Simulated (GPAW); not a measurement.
Mo:

```
Mo
1.0
    -1.58381    1.58381    1.58381
     1.58381   -1.58381    1.58381
     1.58381    1.58381   -1.58381
Mo
1
Direct
  0.00000 0.00000 0.00000
```

* Program: GPAW 26.7.0
* Task: relaxation of cell and atoms
* Functional: LDA
* Potentials or basis: the program's PAW data sets (release 1.2.1) made for this functional
* Cutoff: 600 eV
* Basis: pw
* k mesh: 12 × 12 × 12
* Occupations: fermi-dirac, width 0.05 eV
* Spin: no spin polarisation

At the start: pressure -15.0 GPa; volume 15.89 Å³/atom.

Q: Where does the relaxation end?

A: Over 3 steps the energy falls by 43.6 meV/atom and the volume is 15.00 Å³/atom (-5.6 %); space group Im-3m (No. 229, to 0.05 Å).

The path:
```
step  energy change (eV)  largest force (eV/Å)  pressure (GPa)  volume (Å³)
   1              0.0000                0.0000          -15.02        15.89
   2             -0.0431                0.0000            1.78        14.91
   3             -0.0436                0.0000           -0.12        15.00
```

Final structure:
```
Mo
1.0
    -1.55376    1.55376    1.55376
     1.55376   -1.55376    1.55376
     1.55376    1.55376   -1.55376
Mo
1
Cartesian
  0.0000 0.0000 0.0000
```

Caveat: the real-space grid changes only in steps as the cell moves.

The LDA cell relaxation behind this needed 20 s on one thread of Intel Xeon Platinum 8488C (Sapphire Rapids). The host was shared with other jobs, which can slow a run.
